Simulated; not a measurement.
Crystal: TlBiSe2.

```
Bi Tl Se
1.0
     2.14116    1.23620    7.58498
    -2.14116    1.23620    7.58498
     0.00000   -2.47240    7.58498
Bi Tl Se
1 1 2
Direct
  0.00000 0.00000 0.00000
  0.50000 0.50000 0.50000
  0.26120 0.26120 0.26120
  0.73880 0.73880 0.73880
```

The cell comes from a database or a generator and needn't be the stable form of this composition.

Base run:

```yaml
Program: an electronic-structure code
Functional: PBEsol
Potentials_or_basis: built-in PAW
Cutoff: "420 eV (not typed: the program's choice for these potentials)"
k_mesh: 5 × 5 × 5
Occupations: fermi-dirac, width 0.05 eV
Spin: spin-orbit coupling, no magnetisation
```

Its results: band gap on the k mesh 0.28 eV, direct; pressure -1.7 GPa; largest force 0.220 eV/Å.

Task: The run is repeated on the same cell with these changes: functional from PBEsol to PBE. What comes out?

Result: Band gap on the k mesh 0.23 eV, direct; pressure 1.0 GPa; largest force 0.273 eV/Å.

PBE binds less tightly than PBEsol, so the same cell stands under more pressure.

Caveats: the k mesh misses the band edges, so the gap on the mesh is wider than the one along the path (some runs); the PAW data sets come from PBE, with cores solved anew for the run's functional, which leaves a small shift of forces and pressure (some runs).

Wall time of the runs with 4 atoms in the input: PBE band structure with spin-orbit coupling, 3.3 min; PBEsol band structure with spin-orbit coupling, 4.8 min. They ran on 2 threads of AMD EPYC (Zen 3). This isn't a like-for-like benchmark. The hosts were shared with other jobs. The program was a development build.
